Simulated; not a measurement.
Crystal: YSb.

```xyz
2
Lattice="0.0000 3.0950 3.0950 3.0950 0.0000 3.0950 3.0950 3.0950 0.0000" Properties=species:S:1:pos:R:3 pbc="T T T"
Sb    0.0000    0.0000    0.0000
Y     3.0950    3.0950    3.0950
```

* Program: an electronic-structure code
* Task: relaxation of cell and atoms
* Functional: LDA
* Potentials or basis: all-electron LAPW, scalar-relativistic
* Basis error allowed: 0.001 eV/atom
* k mesh: 8 × 8 × 8
* Occupations: fermi-dirac, width 0.05 eV
* Spin: no spin polarisation

At the start: volume 29.65 Å³/atom.

Where does the relaxation end?

Over 5 steps the energy falls by 22.9 meV/atom and the volume is 27.85 Å³/atom (-6.1 %); space group Fm-3m (No. 225, to 0.05 Å).

Step by step:
```
step  energy change (eV)  largest force (eV/Å)  volume (Å³)
   1              0.0000                0.0000        59.29
   2             -0.0144                0.0000        52.96
   3             -0.0456                0.0000        55.94
   4             -0.0459                0.0000        55.70
   5             -0.0459                0.0000        55.70
```

Final structure:
```
Sb Y
1.0
     0.00000    3.03112    3.03112
     3.03112    0.00000    3.03112
     3.03112    3.03112    0.00000
Sb Y
1 1
Direct
  0.00000 0.00000 0.00000
  0.50000 0.50000 0.50000
```

Timing: the LDA cell relaxation behind this (2 atoms in its input) needed 24 s (wall time) on one thread of Arm Neoverse V2, with a peak memory of 0.31 GiB. Command: `dft run input.yaml --threads 1 --pin off --max-ram 3072MiB --backend cpu --events-out ev --progress --plain --runs-dir out`. The host was shared with other jobs. The program was a development build.
